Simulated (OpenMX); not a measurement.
# BP (F-43m) in OpenMX: equation of state

How stiff is BP in PBE, and what volume does it want? The cell is scaled to several volumes.

Everything below comes from runs of OpenMX 3.8.5. Logs are shortened: lines on timing, memory, paths and dates and some standing lists are left out, and cuts for length are marked.

**Experimental background.**

“Equation of state of single-crystal cubic boron phosphide”, 2014, arxiv:1407.1677 reports, for a bulk crystal of BP at 300 K: bulk modulus 179 ± 1 GPa.

The results are compared with them further down.

### Step 1. The structure

The structure is cubic, space group F-43m (No. 216). The conventional cell has a = 4.538 Å, b = 4.538 Å, c = 4.538 Å, α = 90.00°, β = 90.00°, γ = 90.00°. P (site symmetry -43m) has 4 B at 1.97 Å as nearest neighbours. Around B (site symmetry -43m) lie 4 P at 1.97 Å.

### Step 2. Single point, PBE, 11.68 Å³/atom

BP.dat

```
System.CurrrentDirectory             ./
System.Name                          BP
DATA.PATH                            ./DFT_DATA13
level.of.stdout                      1
level.of.fileout                     0
Species.Number                       2
<Definition.of.Atomic.Species
  P   P7.0-s2p2d1f1          P_PBE13
  B   B7.0-s2p2d1            B_PBE13
Definition.of.Atomic.Species>

Atoms.Number                         2
Atoms.SpeciesAndCoordinates.Unit     FRAC
<Atoms.SpeciesAndCoordinates
    1  P     0.7500000000    0.7500000000    0.7500000000   2.500  2.500
    2  B     0.0000000000    0.0000000000    0.0000000000   1.500  1.500
Atoms.SpeciesAndCoordinates>

Atoms.UnitVectors.Unit               Ang
<Atoms.UnitVectors
     0.0000000000    2.2690000000    2.2690000000
     2.2690000000    0.0000000000    2.2690000000
     2.2690000000    2.2690000000    0.0000000000
Atoms.UnitVectors>

scf.XcType                           GGA-PBE
scf.SpinPolarization                 off
scf.ElectronicTemperature            580.226
scf.energycutoff                     300.0
scf.maxIter                          100
scf.EigenvalueSolver                 band
scf.Kgrid                            11 11 11
scf.Mixing.Type                      rmm-diisk
scf.Init.Mixing.Weight               0.05
scf.Min.Mixing.Weight                0.001
scf.Max.Mixing.Weight                0.3
scf.Mixing.History                   25
scf.Mixing.StartPulay                8
scf.criterion                        1.0e-8
MD.Type                              nomd
```

Potentials or basis: OpenMX 2013 PBE set, P7.0-s2p2d1f1, B7.0-s2p2d1, fixed grid of 27 × 27 × 27 points.

Started as:

```console
openmx BP.dat -nt 1 > BP.std
```

BP.out:

```text
Required cutoff energy (Ryd) for 3D-grids = 300.0000
      Used cutoff energy (Ryd) for 3D-grids = 293.5093, 293.5093, 293.5093
  Num. of grids of a-, b-, and c-axes = 27, 27, 27

  Num.Grid1.    27
  Num.Grid2.    27
  Num.Grid3.    27

  Cell_Volume =    157.663074280257 (Bohr^3)
  GridVol     =      0.008010114021 (Bohr^3)
  Cell vectors (bohr) of the grid cell (gtv)
    gtv_a =  0.000000000000,  0.158806972892,  0.158806972892
    gtv_b =  0.158806972892,  0.000000000000,  0.158806972892
    gtv_c =  0.158806972892,  0.158806972892,  0.000000000000
    |gtv_a| =  0.224586974863
    |gtv_b| =  0.224586974863
    |gtv_c| =  0.224586974863

***********************************************************

***********************************************************
                  SCF history at MD= 1
***********************************************************

   SCF=   1  NormRD=  1.000000000000  Uele= -3.887443167819
   SCF=   2  NormRD=  0.843035687786  Uele= -3.874697431244
   SCF=   3  NormRD=  0.618135676044  Uele= -3.837411302677
   SCF=   4  NormRD=  0.363336958063  Uele= -3.789032020683
   SCF=   5  NormRD=  0.234697872685  Uele= -3.759565916275
   SCF=   6  NormRD=  0.157228982907  Uele= -3.740734308961
   SCF=   7  NormRD=  0.106745584975  Uele= -3.728461230951
   SCF=   8  NormRD=  0.072893463837  Uele= -3.720381480515
   SCF=   9  NormRD=  0.003358200503  Uele= -3.704198712045
   SCF=  10  NormRD=  0.001109802157  Uele= -3.704189062294
   SCF=  11  NormRD=  0.000080779425  Uele= -3.704195138592
   SCF=  12  NormRD=  0.000007243233  Uele= -3.704188602770
   SCF=  13  NormRD=  0.000000687603  Uele= -3.704185662356
   SCF=  14  NormRD=  0.000000128281  Uele= -3.704185867731
   SCF=  15  NormRD=  0.000000029399  Uele= -3.704185903977
   SCF=  16  NormRD=  0.000000004912  Uele= -3.704185913068

***********************************************************
        Total energy (Hartree) at MD = 1
***********************************************************

  Uele.         -3.704185913068

  Ukin.          4.627834652101
  UH0.        -248.381419178326
  UH1.           0.027854496490
  Una.          -6.047425811086
  Unl.           1.269301672473
  Uxc0.         -1.640840277421
  Uxc1.         -1.640840277421
  Ucore.       241.955730441376
  Uhub.          0.000000000000
  Ucs.           0.000000000000
  Uzs.           0.000000000000
  Uzo.           0.000000000000
  Uef.           0.000000000000
  UvdW           0.000000000000
  Utot.         -9.829804281812

  Note:
[... 19 lines left out ...]
  (see also PRB 72, 045121(2005) for the energy contributions)

  Chemical potential (Hartree)      -0.201704325154

***********************************************************
           Eigenvalues (Hartree) of SCF KS-eq.
***********************************************************

   Chemical Potential (Hatree) =  -0.20170432515442
   Number of States            =   8.00000000000000
   Eigenvalues
              Up-spin           Down-spin

   kloop=0
   k1=  -0.45454 k2=  -0.45455 k3=  -0.45454

    1   -0.67690926113597  -0.67690926113597
    2   -0.54743512194204  -0.54743512194204
    3   -0.28810718554528  -0.28810718554528
    4   -0.28810693658203  -0.28810693658203
    5   -0.08183031148747  -0.08183031148747
    6   -0.05014542488280  -0.05014542488280
    7   -0.05014516836065  -0.05014516836065
    8    0.15720903357037   0.15720903357037
    9    0.30884825554962   0.30884825554962
   10    0.30885042388861   0.30885042388861
   [... 23 higher levels ...]

   kloop=1
   k1=  -0.45454 k2=  -0.45455 k3=  -0.36363

    1   -0.68191582400205  -0.68191582400205
    2   -0.52965468077166  -0.52965468077166
    3   -0.30860927425060  -0.30860927425060
    4   -0.30148825603647  -0.30148825603647
    5   -0.08065327445538  -0.08065327445538
    6   -0.03785802643795  -0.03785802643795
    7   -0.02448023663563  -0.02448023663563
    8    0.14610814210164   0.14610814210164
    9    0.24133270025486   0.24133270025486
   10    0.32430577585933   0.32430577585933
   [... 23 higher levels ...]

   [... 663 further k-points ...]

   kloop=665
   k1=   0.00000 k2=  -0.00000 k3=   0.00000

    1   -0.79164120819941  -0.79164120819941
    2   -0.22503248155005  -0.22503248155005
    3   -0.22503247956783  -0.22503247956783
    4   -0.22500293048473  -0.22500293048473
    5   -0.09867766849841  -0.09867766849841
    6   -0.09867766838712  -0.09867766838712
    7   -0.09867255113688  -0.09867255113688
    8    0.06529718521147   0.06529718521147
    9    0.22758508499967   0.22758508499967
   10    0.22758508821222   0.22758508821222
   [... 23 higher levels ...]

***********************************************************
                   Mulliken populations
***********************************************************

  Total spin moment (muB)   0.000000000

                    Up spin      Down spin     Sum           Diff
      1    P      2.909840510  2.909840510   5.819681019   0.000000000
      2    B      1.090159490  1.090159490   2.180318981   0.000000000

 Sum of MulP: up   =     4.00000 down          =     4.00000
              total=     8.00000 ideal(neutral)=     8.00000

  Decomposed Mulliken populations

    1    P          Up spin      Down spin     Sum           Diff
            multiple
  s           0    0.811430116  0.811430116   1.622860232   0.000000000
   sum over m      0.811430116  0.811430116   1.622860232   0.000000000
  s           1    0.000367695  0.000367695   0.000735389   0.000000000
   sum over m      0.000367695  0.000367695   0.000735389   0.000000000
   sum over m+mul  0.811797811  0.811797811   1.623595621   0.000000000
  px          0    0.561217495  0.561217495   1.122434990   0.000000000
  py          0    0.561217318  0.561217318   1.122434637   0.000000000
  pz          0    0.561217285  0.561217285   1.122434571   0.000000000
   sum over m      1.683652099  1.683652099   3.367304198   0.000000000
  px          1    0.024619904  0.024619904   0.049239807   0.000000000
  py          1    0.024619979  0.024619979   0.049239958   0.000000000
  pz          1    0.024619893  0.024619893   0.049239786   0.000000000
   sum over m      0.073859776  0.073859776   0.147719552   0.000000000
   sum over m+mul  1.757511875  1.757511875   3.515023750   0.000000000
  d3z^2-r^2   0    0.034781159  0.034781159   0.069562318   0.000000000
  dx^2-y^2    0    0.034781220  0.034781220   0.069562441   0.000000000
  dxy         0    0.058349350  0.058349350   0.116698701   0.000000000
  dxz         0    0.058349359  0.058349359   0.116698718   0.000000000
  dyz         0    0.058349423  0.058349423   0.116698846   0.000000000
   sum over m      0.244610511  0.244610511   0.489221023   0.000000000
   sum over m+mul  0.244610511  0.244610511   0.489221023   0.000000000
  f5z^2-3r^2  0    0.006558250  0.006558250   0.013116500   0.000000000
  f5xz^2-xr^2 0    0.016545584  0.016545584   0.033091168   0.000000000
  f5yz^2-yr^2 0    0.016545692  0.016545692   0.033091385   0.000000000
  fzx^2-zy^2  0    0.022538428  0.022538428   0.045076857   0.000000000
  fxyz        0    0.008631149  0.008631149   0.017262298   0.000000000
  fx^3-3*xy^2 0    0.012550590  0.012550590   0.025101181   0.000000000
  f3yx^2-y^3  0    0.012550618  0.012550618   0.025101236   0.000000000
   sum over m      0.095920312  0.095920312   0.191840625   0.000000000
   sum over m+mul  0.095920312  0.095920312   0.191840625   0.000000000

    2    B          Up spin      Down spin     Sum           Diff
            multiple
  s           0    0.293876721  0.293876721   0.587753443   0.000000000
   sum over m      0.293876721  0.293876721   0.587753443   0.000000000
  s           1    0.010676259  0.010676259   0.021352518   0.000000000
   sum over m      0.010676259  0.010676259   0.021352518   0.000000000
   sum over m+mul  0.304552981  0.304552981   0.609105961   0.000000000
  px          0    0.242041981  0.242041981   0.484083962   0.000000000
  py          0    0.242042000  0.242042000   0.484084001   0.000000000
  pz          0    0.242042265  0.242042265   0.484084530   0.000000000
   sum over m      0.726126247  0.726126247   1.452252493   0.000000000
  px          1    0.000368809  0.000368809   0.000737618   0.000000000
  py          1    0.000368932  0.000368932   0.000737864   0.000000000
  pz          1    0.000368981  0.000368981   0.000737962   0.000000000
   sum over m      0.001106722  0.001106722   0.002213445   0.000000000
   sum over m+mul  0.727232969  0.727232969   1.454465938   0.000000000
  d3z^2-r^2   0    0.008437597  0.008437597   0.016875193   0.000000000
  dx^2-y^2    0    0.008437615  0.008437615   0.016875229   0.000000000
  dxy         0    0.013832766  0.013832766   0.027665531   0.000000000
  dxz         0    0.013832772  0.013832772   0.027665544   0.000000000
  dyz         0    0.013832792  0.013832792   0.027665584   0.000000000
   sum over m      0.058373541  0.058373541   0.116747082   0.000000000
   sum over m+mul  0.058373541  0.058373541   0.116747082   0.000000000

***********************************************************
       xyz-coordinates (Ang) and forces (Hartree/Bohr)
***********************************************************

<coordinates.forces
  2
    1     P     3.40350   3.40350   3.40350  -0.000021915380 -0.000021951598 -0.000021946085
    2     B     0.00000   0.00000   0.00000   0.000022039248  0.000022075452  0.000022069939
coordinates.forces>

***********************************************************
       Fractional coordinates of the final structure
***********************************************************

     1      P     0.75000000000000   0.75000000000000   0.75000000000000
     2      B     0.00000000000000   0.00000000000000   0.00000000000000
```

It took 3.2 min on 1 thread of AMD EPYC 7R43 (Zen 3), shared host; peak memory 0.52 GiB.

Results:

```
Free energy            : -267.4826 eV
Band gap on the k mesh : 1.32 eV, indirect (least direct gap 3.44 eV)
Mulliken charges       : P -0.82; B +0.82 e
```

Caveat: Mulliken charges move with the basis; an odd mesh through Γ misses points on the zone boundary, where band edges often lie; the basis of atomic orbitals isn't converged, which shifts pressures, moduli and gaps.

### Step 3. Single point, PBE, 11.45 Å³/atom (volume scaled by 0.98)

Changes to BP.dat since step 2:

```diff
@@ -20,5 +20,5 @@
 <Atoms.UnitVectors
-     0.0000000000    2.2690000000    2.2690000000
-     2.2690000000    0.0000000000    2.2690000000
-     2.2690000000    2.2690000000    0.0000000000
+     0.0000000000    2.2537713532    2.2537713532
+     2.2537713532    0.0000000000    2.2537713532
+     2.2537713532    2.2537713532    0.0000000000
 Atoms.UnitVectors>
@@ -28,3 +28,2 @@
 scf.ElectronicTemperature            580.226
-scf.energycutoff                     300.0
 scf.maxIter                          100
@@ -40 +39,3 @@
 MD.Type                              nomd
+scf.Ngrid                            27 27 27
+scf.energycutoff                     300.0
```

Potentials or basis: OpenMX 2013 PBE set, P7.0-s2p2d1f1, B7.0-s2p2d1, fixed grid of 27 × 27 × 27 points.

Started as:

```console
openmx BP.dat -nt 1 > BP.std
```

It took 3.5 min on 1 thread of AMD EPYC 7R43 (Zen 3), shared host; peak memory 0.54 GiB.

It converged, with:

```yaml
Free_energy: -267.4748 eV
Band_gap_on_the_k_mesh: 1.29 eV, indirect (least direct gap 3.47 eV)
Mulliken_charges: P -0.82; B +0.82 e
```

Caveat: Mulliken charges move with the basis; an odd mesh through Γ misses points on the zone boundary, where band edges often lie; the basis of atomic orbitals isn't converged, which shifts pressures, moduli and gaps.

### Step 4. Single point, PBE, 11.92 Å³/atom (volume scaled by 1.02)

Changes to BP.dat since step 3:

```diff
@@ -20,5 +20,5 @@
 <Atoms.UnitVectors
-     0.0000000000    2.2537713532    2.2537713532
-     2.2537713532    0.0000000000    2.2537713532
-     2.2537713532    2.2537713532    0.0000000000
+     0.0000000000    2.2840269280    2.2840269280
+     2.2840269280    0.0000000000    2.2840269280
+     2.2840269280    2.2840269280    0.0000000000
 Atoms.UnitVectors>
```

Started as:

```console
openmx BP.dat -nt 1 > BP.std
```

Run time: 3.1 min. Hardware: 1 thread of AMD EPYC 7R43 (Zen 3), shared host; peak memory 0.5 GiB.

Results (log left out):

- Free energy: -267.4808 eV
- Band gap on the k mesh: 1.35 eV, indirect (least direct gap 3.41 eV)
- Mulliken charges: P -0.82; B +0.82 e

Caveat: Mulliken charges move with the basis; an odd mesh through Γ misses points on the zone boundary, where band edges often lie; the basis of atomic orbitals isn't converged, which shifts pressures, moduli and gaps.

### Step 5. Single point, PBE, 11.21 Å³/atom (volume scaled by 0.96)

Changes to BP.dat since step 4:

```diff
@@ -20,5 +20,5 @@
 <Atoms.UnitVectors
-     0.0000000000    2.2840269280    2.2840269280
-     2.2840269280    0.0000000000    2.2840269280
-     2.2840269280    2.2840269280    0.0000000000
+     0.0000000000    2.2383340787    2.2383340787
+     2.2383340787    0.0000000000    2.2383340787
+     2.2383340787    2.2383340787    0.0000000000
 Atoms.UnitVectors>
```

Started as:

```console
openmx BP.dat -nt 1 > BP.std
```

It took 2.8 min on 1 thread of AMD EPYC 7R43 (Zen 3), shared host; peak memory 0.56 GiB.

It converged, with:

| Item | Value |
| --- | --- |
| Free energy | -267.4563 eV |
| Band gap on the k mesh | 1.25 eV, indirect (least direct gap 3.50 eV) |
| Mulliken charges | P -0.82; B +0.82 e |

Caveat: Mulliken charges move with the basis; an odd mesh through Γ misses points on the zone boundary, where band edges often lie; the basis of atomic orbitals isn't converged, which shifts pressures, moduli and gaps.

### Step 6. Single point, PBE, 12.15 Å³/atom (volume scaled by 1.04)

Changes to BP.dat since step 5:

```diff
@@ -20,5 +20,5 @@
 <Atoms.UnitVectors
-     0.0000000000    2.2383340787    2.2383340787
-     2.2383340787    0.0000000000    2.2383340787
-     2.2383340787    2.2383340787    0.0000000000
+     0.0000000000    2.2988586873    2.2988586873
+     2.2988586873    0.0000000000    2.2988586873
+     2.2988586873    2.2988586873    0.0000000000
 Atoms.UnitVectors>
```

Potentials or basis: OpenMX 2013 PBE set, P7.0-s2p2d1f1, B7.0-s2p2d1, fixed grid of 27 × 27 × 27 points.

Started as:

```console
openmx BP.dat -nt 1 > BP.std
```

Run time: 3.2 min. Hardware: 1 thread of AMD EPYC 7R43 (Zen 3), shared host; peak memory 0.5 GiB.

Results (log left out):

- Free energy: -267.4702 eV
- Band gap on the k mesh: 1.39 eV, indirect (least direct gap 3.38 eV)
- Mulliken charges: P -0.81; B +0.81 e

Caveat: Mulliken charges move with the basis; an odd mesh through Γ misses points on the zone boundary, where band edges often lie; the basis of atomic orbitals isn't converged, which shifts pressures, moduli and gaps.

### Step 7. Single point, PBE, 10.98 Å³/atom (volume scaled by 0.94)

Changes to BP.dat since step 6:

```diff
@@ -20,5 +20,5 @@
 <Atoms.UnitVectors
-     0.0000000000    2.2988586873    2.2988586873
-     2.2988586873    0.0000000000    2.2988586873
-     2.2988586873    2.2988586873    0.0000000000
+     0.0000000000    2.2226808807    2.2226808807
+     2.2226808807    0.0000000000    2.2226808807
+     2.2226808807    2.2226808807    0.0000000000
 Atoms.UnitVectors>
```

Started as:

```console
openmx BP.dat -nt 1 > BP.std
```

It took 3 min on 1 thread of AMD EPYC 7R43 (Zen 3), shared host; peak memory 0.57 GiB.

It converged, with:

```
Free energy            : -267.4262 eV
Band gap on the k mesh : 1.21 eV, indirect (least direct gap 3.54 eV)
Mulliken charges       : P -0.82; B +0.82 e
```

Caveat: Mulliken charges move with the basis; an odd mesh through Γ misses points on the zone boundary, where band edges often lie; the basis of atomic orbitals isn't converged, which shifts pressures, moduli and gaps.

(Continued in part 2 of 2.)
